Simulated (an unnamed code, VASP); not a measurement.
**Two plane-wave programs on MgSe**

File INCAR:

```
SYSTEM = MgSe
  ALGO = Normal
  EDIFF = 1E-7
  ENCUT = 520
  GGA = PE
  ISIF = 2
  ISMEAR = -1
  LASPH = .TRUE.
  LCHARG = .FALSE.
  LREAL = .FALSE.
  LWAVE = .FALSE.
  NBANDS = 11
  NELM = 100
  PREC = Accurate
  SIGMA = 0.05
```

KPOINTS

```
k-points
0
G
  8 8 8
  0 0 0
```

Contents of POSCAR:

```
MgSe
1.0
    0.0000000000      2.9288021309      2.9288021309
    2.9288021309      0.0000000000      2.9288021309
    2.9288021309      2.9288021309      0.0000000000
Se Mg
1 1
Direct
    0.7500000000      0.7500000000      0.7500000000
    0.0000000000      0.0000000000      0.0000000000
```

The input input.yaml:

```yaml
crystal:
  lattice:
    - [0.0, 2.9288021309, 2.9288021309]
    - [2.9288021309, 0.0, 2.9288021309]
    - [2.9288021309, 2.9288021309, 0.0]
  atoms:
    - { symbol: Se, position: [0.75, 0.75, 0.75] }
    - { symbol: Mg, position: [0.0, 0.0, 0.0] }
hamiltonian:
  xc: pbe
  pseudopotentials: { kind: paw }
kpoints:
  mp_grid: { grid: [8, 8, 8] }
scf:
  occupations: { method: fermi_dirac, width: 0.05 }
output:
  forces: true
  stress: true
  eigenvalues: true
  write_density: true
  write_potential: true
  elf: true
  volumetric_format: npy
```

Change from the starting cell: volume scaled by 0.96.

Alike in both runs: task single point; functional PBE; k mesh 8 × 8 × 8; occupations fermi-dirac, width 0.05 eV; no spin polarisation.

|  | VASP | unnamed code |
| --- | --- | --- |
| version | VASP 6.6.1 | unnamed code |
| potentials or method | VASP PAW PBE potentials, release 64 (Se, Mg) | unnamed-code PAW |
| plane-wave cutoff (eV) | 520 | 420 |
| valence electrons in the cell | 8 | 26 |

|  | VASP | unnamed code | unnamed code less VASP |
| --- | --- | --- | --- |
| gap on the k mesh at the Fermi level (eV) | 2.84 | 2.85 | +0.006 |
| least direct gap on the mesh (eV) | 2.84 | 2.85 | +0.006 |
| pressure (GPa) | 3.6 | 3.6 | +0.03 |

The two sets of potentials don't hold the same shells in valence.

Cost of the runs:

|  | VASP | unnamed code |
| --- | --- | --- |
| wall time | not given | 1.4 s |
| run on | 1 core | 2 threads |
| processor | Intel Xeon Platinum 8488C (Sapphire Rapids) | Arm Neoverse V2 |
| launch command | `mpirun -np 1 vasp_std > vasp.out` | `dft run input.yaml --threads 2 --pin off --max-ram 5120MiB --backend cpu --events-out ev --progress --plain --runs-dir out` |

Each run was timed once on a shared host, so it is rough. A time includes anything else that the run computed. The unnamed code was a development build. These times show the scale of the cost.
